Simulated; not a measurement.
Crystal: Mg2Ge.

```
Ge Mg
1.0
     0.00000    3.18900    3.18900
     3.18900    0.00000    3.18900
     3.18900    3.18900    0.00000
Ge Mg
1 2
Direct
  0.00000 0.00000 0.00000
  0.75000 0.75000 0.75000
  0.25000 0.25000 0.25000
```

Program: an electronic-structure code. Alike in all runs: task band structure; potentials or basis built-in PAW; cell as given; cutoff (eV) 420; smearing fermi-dirac 0.05 eV.

Order these runs on this cell by their pressure, lowest first.
A. level LDA; spin off; k mesh 7 × 7 × 7
B. level PBEsol; spin SOC, no magnetisation; k mesh 5 × 5 × 5
C. level RPBE; spin off; k mesh 7 × 7 × 7

A (-2.3 GPa), B (-0.5 GPa), C (2.6 GPa).

Caveats: the PAW data sets come from PBE, with cores solved anew for the run's functional, which leaves a small shift of forces and pressure.

Runs at the PBE level aren't shown here.

Run times: 3 timed runs behind this (inputs of 3 atoms) took 4.4 to 44 s of wall time each, on one thread of Intel Xeon at 2.3 GHz. The hosts were shared, so the times are rough. The program was a development build.
